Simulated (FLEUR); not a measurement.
EuS: band structure with AM05

**The experiment to reproduce.**

From “Crystal-field mediated electronic transitions of EuS up to 35 GPa”, 2022, pmc:8786971, for a powder of EuS at 300 K: band gap 1.72 eV (optical).

The system is EuS.

```
Eu S
1.0
     0.00000    2.97850    2.97850
     2.97850    0.00000    2.97850
     2.97850    2.97850    0.00000
Eu S
1 1
Direct
  0.00000 0.00000 0.00000
  0.50000 0.50000 0.50000
```

```yaml
Program: FLEUR MaX-R8.1 (later development tree)
Task: band structure
Functional: AM05
Potentials_or_basis: all-electron
Basis: FLAPW
Kmax: 4.39 1/bohr
k_mesh: 8 × 8 × 8
Occupations: fermi-dirac, width 0.05 eV
Spin: collinear spin, ferromagnetic start
Starting_moments: "[7.0, 0.0] μB"
Gmax: 13.6 1/bohr
Muffin-tin_radii: Eu 2.66, S 2.23 bohr
lmax: Eu 11, S 9
Local_orbitals_a_species: Eu 5, S 4
Max_iterations: 60
Mixing_factor: 0.05
Mixer: Anderson
Mixer_history: 15
Density_convergence: 1e-05 me/bohr^3
```

```yaml
Band_gap_along_the_path: none (metal or under the smearing width)
Net_moment: 6.98 μB per cell
Site_moments: Eu +6.79; S -0.07 μB
Valence_electrons_inside_the_program's_atomic_spheres: Eu 14.84; S 4.63 (radii Eu 2.66, S 2.23 bohr)
```

Levels at the corners of the path, in eV from the Fermi level:
Spin up:
```
point  band 12  band 13  band 14  band 15  band 16  band 17  band 18
    Γ    -0.28     0.03     0.03     0.03     0.82     1.14     1.14
    X    -0.34    -0.34    -0.30    -0.12    -0.12     3.13     3.28
    W    -0.36    -0.32    -0.30    -0.27     1.95     1.95     3.61
    K    -0.34    -0.34    -0.30    -0.24     0.82     3.70     4.08
    Γ    -0.28     0.03     0.03     0.03     0.82     1.14     1.14
    L    -0.33    -0.33    -0.30    -0.28     2.90     3.29     3.74
    U    -0.34    -0.34    -0.30    -0.24     0.82     3.70     4.08
    W    -0.36    -0.32    -0.30    -0.27     1.95     1.95     3.61
    L    -0.33    -0.33    -0.30    -0.28     2.90     3.29     3.74
    K    -0.34    -0.34    -0.30    -0.24     0.82     3.70     4.08
    U    -0.34    -0.34    -0.30    -0.24     0.82     3.70     4.08
    X    -0.34    -0.34    -0.30    -0.12    -0.12     3.13     3.28
```
Spin down:
| point | band 4 | band 5 | band 6 | band 7 | band 8 | band 9 | band 10 | band 11 | band 12 | band 13 |
| --- | --- | --- | --- | --- | --- | --- | --- | --- | --- | --- |
| Γ | -17.81 | -13.37 | -2.55 | -2.55 | -2.55 | 1.35 | 1.89 | 1.89 | 1.89 | 2.76 |
| X | -17.93 | -13.02 | -3.71 | -2.90 | -2.90 | -0.20 | 3.95 | 3.99 | 4.10 | 4.20 |
| W | -17.99 | -12.78 | -3.89 | -3.50 | -3.50 | 2.19 | 2.19 | 4.11 | 4.20 | 4.22 |
| K | -17.90 | -12.79 | -3.90 | -3.63 | -3.30 | 1.10 | 3.64 | 4.05 | 4.11 | 4.24 |
| Γ | -17.81 | -13.37 | -2.55 | -2.55 | -2.55 | 1.35 | 1.89 | 1.89 | 1.89 | 2.76 |
| L | -17.84 | -12.40 | -5.10 | -3.69 | -3.69 | 2.73 | 3.97 | 3.97 | 3.99 | 4.27 |
| U | -17.90 | -12.79 | -3.90 | -3.63 | -3.30 | 1.10 | 3.64 | 4.05 | 4.11 | 4.24 |
| W | -17.99 | -12.78 | -3.89 | -3.50 | -3.50 | 2.19 | 2.19 | 4.11 | 4.20 | 4.22 |
| L | -17.84 | -12.40 | -5.10 | -3.69 | -3.69 | 2.73 | 3.97 | 3.97 | 3.99 | 4.27 |
| K | -17.90 | -12.79 | -3.90 | -3.63 | -3.30 | 1.10 | 3.64 | 4.05 | 4.11 | 4.24 |
| U | -17.90 | -12.79 | -3.90 | -3.63 | -3.30 | 1.10 | 3.64 | 4.05 | 4.11 | 4.24 |
| X | -17.93 | -13.02 | -3.71 | -2.90 | -2.90 | -0.20 | 3.95 | 3.99 | 4.10 | 4.20 |

Core levels (eV from the Fermi level):
| atom | levels |
| --- | --- |
| 1 Eu | 1s1/2 -48274.1, 2s1/2 -7920.6, 2p1/2 -7515.3, 2p3/2 -6868.2, 3s1/2 -1739.9, 3p1/2 -1564.8, 3p3/2 -1433.0, 4s1/2 -343.6, 3d3/2 -1129.4, 3d5/2 -1100.7, 4p1/2 -276.0, 4p3/2 -246.8, 4d3/2 -135.4, 4d5/2 -130.2 |
| 2 S | 1s1/2 -2391.8, 2s1/2 -205.2, 2p1/2 -151.3, 2p3/2 -150.1 |

Wall time 2.7 min on 1 thread of Arm Neoverse V1, with other jobs on the host, peak memory 0.13 GiB.

Measured gap of EuS: 1.72 eV (optical; 300 K; powder; “Crystal-field mediated electronic transitions of EuS up to 35 GPa”, 2022, pmc:8786971). This calculation gives 0.00 eV (-1.72 eV). So large a miss can be the level of theory's own, or it may mean another phase, state or a wrong row. Spin-orbit coupling on Eu is left out. The value is that of AM05, without temperature or zero-point motion. Semilocal functionals fall short of measured gaps as a rule. The run's magnetic order (collinear spin, ferromagnetic start) needn't be the measured crystal's.

Caveat: spin-orbit coupling is left out, which moves the levels of the heavy elements; a cell with one magnetic atom can't hold antiferromagnetic order, which such compounds often take; without U or exact exchange the f levels are misplaced, which can close gaps and shift moments and volumes. The state reached can hang on the start; a lower one may exist.
